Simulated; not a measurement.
**K₂Pt: how the free axis answers a strain**

K₂Pt, Fm-3m, a = 7.665 Å. The structure is a Materials Project entry; whether it is the stable form wasn't checked. The program: PBE, PAW, 420 eV, Γ-centred 6×6×4 mesh on 6 atoms, Gaussian smearing 0.02 eV; no spin polarisation. Series: uniaxial strain along a, with b, c and atoms relaxed; x is the strain in per cent. The axes a, b, c are those of the computed cell (5.420, 5.420, 7.665 Å), along [1 1 0], [-1 1 0], [0 0 1] of the cell named above. y is the change of c in per cent of 7.665 Å.

```tsv
x (%)	y (%)
-6.0	?
-4.0	0.87
-2.0	0.44
0.0	0.00
2.0	-0.29
4.0	-0.56
6.0	-0.76
```

Problem. Fit y = c1 x + c2 x² to the other rows, say what c1 measures, and predict the missing y.

Solution. Least squares on the rows shown. y = −0.1813 x + 0.009433 x². So −c1 = 0.181 is Poisson's ratio for this pair of axes. Along b the same runs (not shown) give 0.41. At x = -6.0 the fit asked for gives 1.43 %. The run gave 1.35 %, so the fit is 0.08 % too high, 3.8 % of the span of the series, against an rms of 0.03 % on the fitted rows. The row lies outside the fitted range. With a term in x³ added, a fit to the same known rows predicts 1.47 %, further off still.

Spin–orbit coupling is left out, which can shift energies with elements as heavy as these.

Time and hardware: 14 of the runs behind this (inputs of 6 atoms) needed 9.6 to 69 s of wall time each (median 46 s), on one thread (processor not recorded). For example: PBE single point, 9.6 s; PBE cell relaxation (6 runs), 62 to 69 s each. Each time covers all that its run computed. The program was a development build.
